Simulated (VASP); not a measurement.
Here is a VASP 6.6.1 calculation.

The input POSCAR:

```
InAs
1.0
    4.3113997005      0.0000000000      0.0000000000
   -2.1556998503      3.7337816665      0.0000000000
    0.0000000000      0.0000000000      7.0887855800
In As
2 2
Direct
    0.3333333333      0.6666666667      0.0005881400
    0.6666666667      0.3333333333      0.5005881400
    0.3333333333      0.6666666667      0.3749118600
    0.6666666667      0.3333333333      0.8749118600
```

File INCAR.step1:

```
PREC     = Accurate       # precision mode
ENCUT    = 600            # plane-wave cutoff, eV
EDIFF    = 1E-8           # SCF threshold, eV
ISMEAR   = -1             # smearing method
SIGMA    = 0.05           # smearing width, eV
LREAL    = False          # projectors in reciprocal space
LASPH    = True           # aspherical terms in the spheres
NELM     = 100            # most SCF steps
ALGO     = Normal         # electronic algorithm
ISIF     = 3              # what is computed and relaxed
LWAVE    = False          # write WAVECAR
LCHARG   = False          # write CHGCAR
GGA      = PS             # functional
IBRION   = 2              # ionic algorithm
NSW      = 40             # ionic steps
EDIFFG   = -0.002         # ionic threshold
```

Contents of INCAR.step2:

```
PREC     = Accurate       # precision mode
ENCUT    = 600            # plane-wave cutoff, eV
EDIFF    = 1E-8           # SCF threshold, eV
ISMEAR   = -1             # smearing method
SIGMA    = 0.05           # smearing width, eV
LREAL    = False          # projectors in reciprocal space
LASPH    = True           # aspherical terms in the spheres
NELM     = 100            # most SCF steps
ALGO     = Normal         # electronic algorithm
ISIF     = 2              # what is computed and relaxed
LWAVE    = False          # write WAVECAR
LCHARG   = False          # write CHGCAR
GGA      = PS             # functional
IBRION   = 6              # ionic algorithm
NFREE    = 2            
POTIM    = 0.015          # step
NSW      = 1              # ionic steps
```

The input KPOINTS:

```
Automatic mesh
0
Gamma
  5 5 3
```

Potentials or basis: VASP PAW PBE potentials, release 64 (In_d, As).

The run is started by

```bash
$ cat potpaw_PBE.64/In_d/POTCAR potpaw_PBE.64/As/POTCAR > POTCAR
$ cp INCAR.step1 INCAR
$ mpirun -np 1 vasp_std > vasp.out
$ cp CONTCAR POSCAR
$ cp INCAR.step2 INCAR
$ mpirun -np 1 vasp_std > vasp.out
```

(1) Estimate the highest phonon frequency at Γ, LO-TO splitting left out.

(2) What does it give for the relaxed volume?

## Answers

(1) 209 cm⁻¹.

(2) 28.31 Å³/atom.

Caveat: the PAW data sets were made with another functional, which shifts forces and pressure a little.

Run time: the PBEsol phonon run behind this took 9.3 min (wall time) on one MPI rank of Intel Xeon Platinum 8375C (Ice Lake). The host was shared with other jobs, which can slow a run.
